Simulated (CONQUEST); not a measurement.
# LiF (Griceite) (Fm-3m) in CONQUEST: equation of state

Aim: energy against volume of LiF (Griceite) in PBEsol, for its equilibrium volume and stiffness.

Everything below comes from runs of CONQUEST 1.3. Logs are shortened: lines on timing, memory, paths and dates and some standing lists are left out, and cuts for length are marked.

### 1 Starting point

Symmetry: Fm-3m, No. 225, cubic system. Conventional cell: a = 4.028 Å, b = 4.028 Å, c = 4.028 Å, α = 90.00°, β = 90.00°, γ = 90.00°. Around F (site symmetry m-3m) lie 6 Li at 2.01 Å. Li (site symmetry m-3m) has 6 F at 2.01 Å as nearest neighbours.

### 2 Equation of state, PBEsol, 7.68 Å³/atom (volume scaled by 0.94)

Conquest_input reads:

```
IO.Title LiF
IO.Coordinates coords.dat
IO.FractionalAtomicCoords T
IO.Iprint 2
IO.Iprint_init 1
General.NumberOfSpecies 2
General.PseudopotentialType hamann
AtomMove.TypeOfRun static
AtomMove.FullStress T
Grid.PointsAlongX 32
Grid.PointsAlongY 32
Grid.PointsAlongZ 48
DM.SolutionMethod diagon
Diag.MPMesh T
Diag.GammaCentred T
Diag.MPMeshX 9
Diag.MPMeshY 9
Diag.MPMeshZ 7
Diag.kT 0.00183747
minE.SCTolerance 1e-6
SC.MaxIters 100
IO.AtomChargeOutput T
%block ChemicalSpeciesLabel
1 19.000 F
2 6.940 Li
%endblock
```

coords.dat reads:

```
    5.2724922374     0.0000000000     0.0000000000
    0.0000000000     5.2724922374     0.0000000000
    0.0000000000     0.0000000000     7.4564300287
4
  0.0000000000   0.0000000000   0.5000000000 1 T T T
  0.5000000000   0.5000000000   0.0000000000 1 T T T
  0.0000000000   0.0000000000   0.0000000000 2 T T T
  0.5000000000   0.5000000000   0.5000000000 2 T T T
```

Potentials or basis: PseudoDojo NC PBEsol, DZP, grid of 32 × 32 × 48 points.

The run is started by

```console
$ OMP_NUM_THREADS=1 Conquest
```

Log:

```text
Simulation cell dimensions:     5.2725 a0 x     5.2725 a0 x     7.4564 a0

      Atomic coordinates (a0)
         Atom         X         Y         Z  Species
            1    0.0000    0.0000    3.7282        1
            2    2.6362    2.6362    0.0000        1
            3    0.0000    0.0000    0.0000        2
            4    2.6362    2.6362    3.7282        2

         Monkhorst-Pack mesh:   9 x   9 x   7 gamma-centred
        This calculation includes non-local pseudopotentials,
         with a maximum core radius of     10.20098956

    Job title: LiF
    Job to be run: static calculation

[... 5 lines left out ...]
      Using Fermi-Dirac smearing

    Integration grid size:     32 x   32 x   48

    Integration grid spacing:  0.165 a0 x 0.165 a0 x 0.155 a0

    Number of species:  2
    --------------------------------------------------------
    |   #  mass (au)  Charge (e)  SF Rad (a0)  NSF  Label  |
    --------------------------------------------------------
    |   1     19.000       7.000        4.613   13  F      |
    |   2      6.940       3.000       10.380    6  Li     |
    --------------------------------------------------------
          SCF tolerance:                 0.00000100
          SCF iterations:               100

    LibXC version:  6. 2. 2
    Using the GGA functional Perdew, Burke & Ernzerhof SOL
    Using the GGA functional Perdew, Burke & Ernzerhof SOL

           radial cut-off to be used is taken to be max PAO cut-off radius for this species:    4.420713

           greatest ang. mom. for making density from PAOs:  2

           radial cut-off to be used is taken to be max PAO cut-off radius for this species:   10.200990

           greatest ang. mom. for making density from PAOs:  1
    Minimum blocs/proc is      768. Maximum blocs/proc is      768
    set_atom_dens: In set_atomic_density, electrons :      20.000000000000
 matrix_size & matrix_size_padH =           38          38

    Screened ion int: energy:     -45.851449862747 Ha

    new_SC_potl: Starting.  Tolerance:  0.10000E-05

    PulayMixSC: Starting Pulay mixing, A_up =  0.500 A_dn =  0.500
    PulayMixSC: Spin non-polarised calculation.
          Harris-Foulkes Energy            :       -63.695248442351783 Ha
          (TS=0 as O(N) or entropic contribution is negligible)
          DFT Total Energy                 :       -63.651300053626223 Ha
          Total number of electrons        :        20.000000000000455
    PulayMixSC: Pulay iteration     1 residual:              0.57931E-02
          Harris-Foulkes Energy            :       -63.677356834680211 Ha
          (TS=0 as O(N) or entropic contribution is negligible)
          DFT Total Energy                 :       -63.675048977259983 Ha
          Total number of electrons        :        20.000001401615595
    PulayMixSC: Pulay iteration     2 residual:              0.26504E-02
          Harris-Foulkes Energy            :       -63.676422169236957 Ha
          (TS=0 as O(N) or entropic contribution is negligible)
          DFT Total Energy                 :       -63.676422101498474 Ha
          Total number of electrons        :        20.000002110264521
    PulayMixSC: Pulay iteration     3 residual:              0.10572E-02
          Harris-Foulkes Energy            :       -63.676447684506385 Ha
          (TS=0 as O(N) or entropic contribution is negligible)
          DFT Total Energy                 :       -63.676447373686635 Ha
          Total number of electrons        :        20.000003524876764
    PulayMixSC: Pulay iteration     4 residual:              0.55961E-04
          Harris-Foulkes Energy            :       -63.676447490831919 Ha
          (TS=0 as O(N) or entropic contribution is negligible)
          DFT Total Energy                 :       -63.676447476586475 Ha
          Total number of electrons        :        20.000003868592362
    PulayMixSC: Pulay iteration     5 residual:              0.41097E-05
          Harris-Foulkes Energy            :       -63.676447488290776 Ha
          (TS=0 as O(N) or entropic contribution is negligible)
          DFT Total Energy                 :       -63.676447488292965 Ha
          Total number of electrons        :        20.000003885440918
    PulayMixSC: Pulay iteration     6 residual:              0.28555E-06
    PulayMixSC: Reached SCF tolerance of  0.28555E-06 after      6 iterations
      | Number of electrons      =        20.000004
      |* band energy as 2Tr[K.H] =       -19.630257380766334 Ha
      |  screened ion-ion energy =       -45.851449862746883 Ha
      |  Ha correction           =        -0.664069517583608 Ha
      |  XC correction           =         2.469330982300917 Ha
      |* Harris-Foulkes energy   =       -63.676447488290776 Ha
      |* DFT total energy        =       -63.676447488292965 Ha
      |  estimated accuracy      =         0.000000000002188 Ha

    force: Forces on atoms (Ha/a0)
    force:  Atom   X              Y              Z
    force:     1   0.0000000000  -0.0000000000  -0.0000000000
    force:     2  -0.0000000000   0.0000000000   0.0000000000
    force:     3   0.0000000000  -0.0000000000   0.0000000000
    force:     4  -0.0000000000  -0.0000000000  -0.0000000000

    force: Maximum force :        0.00000000(Ha/a0) on atom         2 in z direction
    force: Force Residual:        0.00000000 Ha/a0
    force: Total stress:         -4.36026362     0.00000000     0.00000000 GPa
                             0.00000000    -4.36026362     0.00000000
                             0.00000000     0.00000000    -4.71254770
    force: Average pressure:      4.47769165 GPa

    force: Finished force
    get_E_and_F: Change in energy during last step of electronic optimisation:  0.25411E-08

    BIBLIOGRAPHY: Please consider citing the following references in the conquest.bib file

    CONQUEST:         Bowler2002pt, Miyazaki2004, Nakata2020
    Basis:            Bowler2019
    DM:               Bowler:2006xr
    Pseudopotentials: Hamann2013, Bowler2019
    XC references from LibXC:
```

Run time: 1.9 min. Hardware: 1 thread of Intel Xeon 6975P-C (Granite Rapids), shared host; peak memory 0.66 GiB.

Results:

* Free energy: -1732.7244 eV
* Pressure: 4.5 GPa
* Band gap on the k mesh: 9.46 eV
* Mulliken charges: F -0.56; Li +0.56 e

Caveat: Mulliken charges move with the basis; an odd mesh through Γ misses points on the zone boundary, where band edges often lie; the basis of atomic orbitals isn't converged, which shifts pressures, moduli and gaps; the run breaks the cell's symmetry a little.

### 3 Equation of state, PBEsol, 7.84 Å³/atom (volume scaled by 0.96)

Conquest_input is that of step 2.

coords.dat reads:

```
    5.3096236879     0.0000000000     0.0000000000
    0.0000000000     5.3096236879     0.0000000000
    0.0000000000     0.0000000000     7.5089418296
4
  0.0000000000   0.0000000000   0.5000000000 1 T T T
  0.5000000000   0.5000000000   0.0000000000 1 T T T
  0.0000000000   0.0000000000   0.0000000000 2 T T T
  0.5000000000   0.5000000000   0.5000000000 2 T T T
```

Potentials or basis: PseudoDojo NC PBEsol, DZP, grid of 32 × 32 × 48 points.

The run is started by

```console
$ OMP_NUM_THREADS=1 Conquest
```

It took 1.8 min on 1 thread of Intel Xeon 6975P-C (Granite Rapids), shared host; peak memory 0.67 GiB.

Results (log left out):

```yaml
Free_energy: -1732.7396 eV
Pressure: 2.9 GPa
Band_gap_on_the_k_mesh: 9.26 eV
Mulliken_charges: F -0.56; Li +0.56 e
```

Caveat: Mulliken charges move with the basis; an odd mesh through Γ misses points on the zone boundary, where band edges often lie; the basis of atomic orbitals isn't converged, which shifts pressures, moduli and gaps.

### 4 Equation of state, PBEsol, 8.01 Å³/atom (volume scaled by 0.98)

Conquest_input is that of step 3.

coords.dat reads:

```
    5.3462429394     0.0000000000     0.0000000000
    0.0000000000     5.3462429394     0.0000000000
    0.0000000000     0.0000000000     7.5607292717
4
  0.0000000000   0.0000000000   0.5000000000 1 T T T
  0.5000000000   0.5000000000   0.0000000000 1 T T T
  0.0000000000   0.0000000000   0.0000000000 2 T T T
  0.5000000000   0.5000000000   0.5000000000 2 T T T
```

Potentials or basis: PseudoDojo NC PBEsol, DZP, grid of 32 × 32 × 48 points.

The run is started by

```console
$ OMP_NUM_THREADS=1 Conquest
```

Log:

```text
Simulation cell dimensions:     5.3462 a0 x     5.3462 a0 x     7.5607 a0

      Atomic coordinates (a0)
         Atom         X         Y         Z  Species
            1    0.0000    0.0000    3.7804        1
            2    2.6731    2.6731    0.0000        1
            3    0.0000    0.0000    0.0000        2
            4    2.6731    2.6731    3.7804        2

         Monkhorst-Pack mesh:   9 x   9 x   7 gamma-centred
        This calculation includes non-local pseudopotentials,
         with a maximum core radius of     10.20098956

    Job title: LiF
    Job to be run: static calculation

    Ground state search:
      Support functions represented with PAO basis
      1:1 PAO to SF mapping
      Non-spin-polarised electrons
      Solving for the K matrix using diagonalisation
      Using Fermi-Dirac smearing

    Integration grid size:     32 x   32 x   48

    Integration grid spacing:  0.167 a0 x 0.167 a0 x 0.158 a0

    Number of species:  2
    --------------------------------------------------------
    |   #  mass (au)  Charge (e)  SF Rad (a0)  NSF  Label  |
    --------------------------------------------------------
    |   1     19.000       7.000        4.678   13  F      |
    |   2      6.940       3.000       10.525    6  Li     |
    --------------------------------------------------------
          SCF tolerance:                 0.00000100
          SCF iterations:               100

    LibXC version:  6. 2. 2
    Using the GGA functional Perdew, Burke & Ernzerhof SOL
    Using the GGA functional Perdew, Burke & Ernzerhof SOL

           radial cut-off to be used is taken to be max PAO cut-off radius for this species:    4.420713

           greatest ang. mom. for making density from PAOs:  2

           radial cut-off to be used is taken to be max PAO cut-off radius for this species:   10.200990

           greatest ang. mom. for making density from PAOs:  1
    Minimum blocs/proc is      768. Maximum blocs/proc is      768
    set_atom_dens: In set_atomic_density, electrons :      20.000000000000
 matrix_size & matrix_size_padH =           38          38

    Screened ion int: energy:     -46.074846669397 Ha

    new_SC_potl: Starting.  Tolerance:  0.10000E-05

    PulayMixSC: Starting Pulay mixing, A_up =  0.500 A_dn =  0.500
    PulayMixSC: Spin non-polarised calculation.
          Harris-Foulkes Energy            :       -63.695886072842455 Ha
          (TS=0 as O(N) or entropic contribution is negligible)
          DFT Total Energy                 :       -63.651896910168617 Ha
          Total number of electrons        :        19.999999999999226
    PulayMixSC: Pulay iteration     1 residual:              0.57491E-02
          Harris-Foulkes Energy            :       -63.678303166346282 Ha
          (TS=0 as O(N) or entropic contribution is negligible)
          DFT Total Energy                 :       -63.675705276302516 Ha
          Total number of electrons        :        20.000004430889856
    PulayMixSC: Pulay iteration     2 residual:              0.27470E-02
          Harris-Foulkes Energy            :       -63.677273203305049 Ha
          (TS=0 as O(N) or entropic contribution is negligible)
          DFT Total Energy                 :       -63.677283829552671 Ha
          Total number of electrons        :        20.000006100803464
    PulayMixSC: Pulay iteration     3 residual:              0.10833E-02
          Harris-Foulkes Energy            :       -63.677312804988659 Ha
          (TS=0 as O(N) or entropic contribution is negligible)
          DFT Total Energy                 :       -63.677312493033220 Ha
          Total number of electrons        :        20.000009193108799
    PulayMixSC: Pulay iteration     4 residual:              0.56548E-04
          Harris-Foulkes Energy            :       -63.677312633679293 Ha
          (TS=0 as O(N) or entropic contribution is negligible)
          DFT Total Energy                 :       -63.677312612603941 Ha
          Total number of electrons        :        20.000009477199956
    PulayMixSC: Pulay iteration     5 residual:              0.47597E-05
          Harris-Foulkes Energy            :       -63.677312629253805 Ha
          (TS=0 as O(N) or entropic contribution is negligible)
          DFT Total Energy                 :       -63.677312629251013 Ha
          Total number of electrons        :        20.000009501155709
    PulayMixSC: Pulay iteration     6 residual:              0.29142E-06
    PulayMixSC: Reached SCF tolerance of  0.29142E-06 after      6 iterations
      | Number of electrons      =        20.000010
      |* band energy as 2Tr[K.H] =       -19.396404153575112 Ha
      |  screened ion-ion energy =       -46.074846669397147 Ha
      |  Ha correction           =        -0.668293061922364 Ha
      |  XC correction           =         2.462233018820966 Ha
      |* Harris-Foulkes energy   =       -63.677312629253805 Ha
      |* DFT total energy        =       -63.677312629251013 Ha
      |  estimated accuracy      =        -0.000000000002792 Ha

    force: Forces on atoms (Ha/a0)
    force:  Atom   X              Y              Z
    force:     1   0.0000000000   0.0000000000  -0.0000000000
    force:     2   0.0000000000   0.0000000000   0.0000000000
    force:     3   0.0000000000   0.0000000000   0.0000000000
    force:     4  -0.0000000000  -0.0000000000   0.0000000000

    force: Maximum force :        0.00000000(Ha/a0) on atom         1 in z direction
    force: Force Residual:        0.00000000 Ha/a0
    force: Total stress:         -1.36909316     0.00000000     0.00000000 GPa
                             0.00000000    -1.36909316     0.00000000
                             0.00000000     0.00000000    -1.14180735
    force: Average pressure:      1.29333123 GPa

    force: Finished force
    get_E_and_F: Change in energy during last step of electronic optimisation:  0.44255E-08

    BIBLIOGRAPHY: Please consider citing the following references in the conquest.bib file

    CONQUEST:         Bowler2002pt, Miyazaki2004, Nakata2020
    Basis:            Bowler2019
    DM:               Bowler:2006xr
    Pseudopotentials: Hamann2013, Bowler2019
    XC references from LibXC:
```

It took 1.9 min on 1 thread of Intel Xeon 6975P-C (Granite Rapids), shared host; peak memory 0.66 GiB.

What came out:

| Property | Result |
| --- | --- |
| Free energy | -1732.7479 eV |
| Pressure | 1.3 GPa |
| Band gap on the k mesh | 9.07 eV |
| Mulliken charges | F -0.56; Li +0.56 e |

Caveat: Mulliken charges move with the basis; an odd mesh through Γ misses points on the zone boundary, where band edges often lie; the basis of atomic orbitals isn't converged, which shifts pressures, moduli and gaps; the run breaks the cell's symmetry a little.

### 5 Equation of state, PBEsol, 8.17 Å³/atom

Conquest_input is that of step 4.

coords.dat reads:

```
    5.3823672984     0.0000000000     0.0000000000
    0.0000000000     5.3823672984     0.0000000000
    0.0000000000     0.0000000000     7.6118168300
4
  0.0000000000   0.0000000000   0.5000000000 1 T T T
  0.5000000000   0.5000000000   0.0000000000 1 T T T
  0.0000000000   0.0000000000   0.0000000000 2 T T T
  0.5000000000   0.5000000000   0.5000000000 2 T T T
```

The run is started by

```console
$ OMP_NUM_THREADS=1 Conquest
```

It took 1.7 min on 1 thread of Intel Xeon 6975P-C (Granite Rapids), shared host; peak memory 0.64 GiB.

Results (log left out):

```
Free energy            : -1732.7500 eV
Pressure               : -0.2 GPa
Band gap on the k mesh : 8.89 eV
Mulliken charges       : F -0.56; Li +0.56 e
```

Caveat: Mulliken charges move with the basis; an odd mesh through Γ misses points on the zone boundary, where band edges often lie; the basis of atomic orbitals isn't converged, which shifts pressures, moduli and gaps; the run breaks the cell's symmetry a little.

### 6 Equation of state, PBEsol, 8.33 Å³/atom (volume scaled by 1.02)

Conquest_input is that of step 5.

coords.dat reads:

```
    5.4180131537     0.0000000000     0.0000000000
    0.0000000000     5.4180131537     0.0000000000
    0.0000000000     0.0000000000     7.6622276821
4
  0.0000000000   0.0000000000   0.5000000000 1 T T T
  0.5000000000   0.5000000000   0.0000000000 1 T T T
  0.0000000000   0.0000000000   0.0000000000 2 T T T
  0.5000000000   0.5000000000   0.5000000000 2 T T T
```

Potentials or basis: PseudoDojo NC PBEsol, DZP, grid of 32 × 32 × 48 points.

The run is started by

```console
$ OMP_NUM_THREADS=1 Conquest
```

Run time: 2.1 min. Hardware: 1 thread of Intel Xeon 6975P-C (Granite Rapids), shared host; peak memory 0.64 GiB.

The run converged. Its results:

| Property | Result |
| --- | --- |
| Free energy | -1732.7460 eV |
| Pressure | -1.7 GPa |
| Band gap on the k mesh | 8.72 eV |
| Mulliken charges | F -0.56; Li +0.56 e |

Caveat: Mulliken charges move with the basis; an odd mesh through Γ misses points on the zone boundary, where band edges often lie; the basis of atomic orbitals isn't converged, which shifts pressures, moduli and gaps; the run breaks the cell's symmetry a little.

### 7 Equation of state, PBEsol, 8.50 Å³/atom (volume scaled by 1.04)

Conquest_input is that of step 6.

coords.dat reads:

```
    5.4531960431     0.0000000000     0.0000000000
    0.0000000000     5.4531960431     0.0000000000
    0.0000000000     0.0000000000     7.7119838015
4
  0.0000000000   0.0000000000   0.5000000000 1 T T T
  0.5000000000   0.5000000000   0.0000000000 1 T T T
  0.0000000000   0.0000000000   0.0000000000 2 T T T
  0.5000000000   0.5000000000   0.5000000000 2 T T T
```

The run is started by

```console
$ OMP_NUM_THREADS=1 Conquest
```

It took 1.8 min on 1 thread of Intel Xeon 6975P-C (Granite Rapids), shared host; peak memory 0.61 GiB.

Results (log left out):

```yaml
Free_energy: -1732.7363 eV
Pressure: -2.9 GPa
Band_gap_on_the_k_mesh: 8.55 eV
Mulliken_charges: F -0.55; Li +0.55 e
```

Caveat: Mulliken charges move with the basis; an odd mesh through Γ misses points on the zone boundary, where band edges often lie; the basis of atomic orbitals isn't converged, which shifts pressures, moduli and gaps; the run breaks the cell's symmetry a little.

### 8 Equation of state, PBEsol, 8.66 Å³/atom (volume scaled by 1.06)

Conquest_input is that of step 7.

coords.dat reads:

```
    5.4879307124     0.0000000000     0.0000000000
    0.0000000000     5.4879307124     0.0000000000
    0.0000000000     0.0000000000     7.7611060418
4
  0.0000000000   0.0000000000   0.5000000000 1 T T T
  0.5000000000   0.5000000000   0.0000000000 1 T T T
  0.0000000000   0.0000000000   0.0000000000 2 T T T
  0.5000000000   0.5000000000   0.5000000000 2 T T T
```

The run is started by

```console
$ OMP_NUM_THREADS=1 Conquest
```

Run time: 1.7 min. Hardware: 1 thread of Intel Xeon 6975P-C (Granite Rapids), shared host; peak memory 0.61 GiB.

The run converged. Its results:

```
Free energy            : -1732.7222 eV
Pressure               : -4.0 GPa
Band gap on the k mesh : 8.39 eV
Mulliken charges       : F -0.55; Li +0.55 e
```

Caveat: Mulliken charges move with the basis; an odd mesh through Γ misses points on the zone boundary, where band edges often lie; the basis of atomic orbitals isn't converged, which shifts pressures, moduli and gaps; the run breaks the cell's symmetry a little.

### 9 Equation of state, PBEsol

Potentials or basis: PseudoDojo NC PBEsol, DZP, grid of 32 × 32 × 48 points.

No new run: the results of the series are fitted here.

What came out:

```
Equilibrium volume                      : 8.14 Å³/atom
Bulk modulus                            : 73 GPa
Pressure derivative of the bulk modulus : 3.2 (rough: it moves with the points fitted)
```

Energy against volume, from the lowest point:
| volume (Å³/atom) | energy (meV/atom) |
| --- | --- |
| 7.679 | 6.41 |
| 7.842 | 2.61 |
| 8.006 | 0.52 |
| 8.169 | 0.00 |
| 8.333 | 1.02 |
| 8.496 | 3.44 |
| 8.659 | 6.96 |

Caveat: the DZP basis gives volumes some 2 % larger than converged bases do, and moduli off by several per cent; the basis of atomic orbitals isn't converged, which shifts pressures, moduli and gaps.
